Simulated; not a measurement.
# NbRu under pressure: fit and missing row

NbRu, P4/mmm, a = 3.059 Å, c = 3.417 Å. The structure is a COD entry; whether it is the stable form wasn't checked. The program: PBE, PAW, 420 eV, Γ-centred 14×14×12 mesh on 2 atoms, Gaussian smearing 0.10 eV; no spin polarisation. Cell and atoms are relaxed at each pressure, and no other structure is tried, so the rows at high pressure may lie past a change of phase.

| V (Å³/atom) | P (GPa) |
| --- | --- |
| 13.394 | 60.04 |
| 14.425 | 30.01 |
| 15.107 | 15.00 |
| 15.485 | 8.01 |
| 15.789 | 2.99 |
| 15.987 | -0.02 |
| ? | -2.99 |

Task: Take V0 = 15.987 Å³/atom, count pressures from its P0 = -0.02 GPa, fit the third-order Birch–Murnaghan form to the other rows, and predict the missing volume.

Result: With the Eulerian strain f = ½[(V0/V)^(2/3) − 1] and y = (P − P0)/[3f(1 + 2f)^(5/2)], the form is the line y = B0 + 1.5 B0 (B0′ − 4) f. Rows (f, y): 0.06261, 238.1; 0.03547, 237.8; 0.01923, 236.9; 0.01075, 236.1; 0.00417, 235.7. Means f = 0.02645, y = 236.92; Σ(Δf)² = 0.002184, ΣΔfΔy = 0.09081; the slope is their ratio. y = 235.8 + 41.58 f GPa, so B0 = 235.8 GPa and B0′ = 4 + 2 × (41.58)/(3 × 235.8) = 4.12. P = -2.99 GPa is met at f = -0.00429 (y = 235.62), so V = V0 (1 + 2f)^(−3/2) = 16.195 Å³/atom. The run gave 16.197 Å³/atom, so the fit is 0.002 Å³/atom too low, within twice the rms miss on the fitted rows (0.002 Å³/atom).

The mesh isn't the same in all rows (14×14×12, 14×14×14).

Timing: 7 of the runs behind this (inputs of 2 atoms) took 5.2 to 38 s of wall time each (median 32 s), on one thread of AMD EPYC 9R45 (Zen 5), where recorded. For example: PBE cell relaxation, 5.2 s. Some hosts were shared, so the times are rough. The program was a development build.
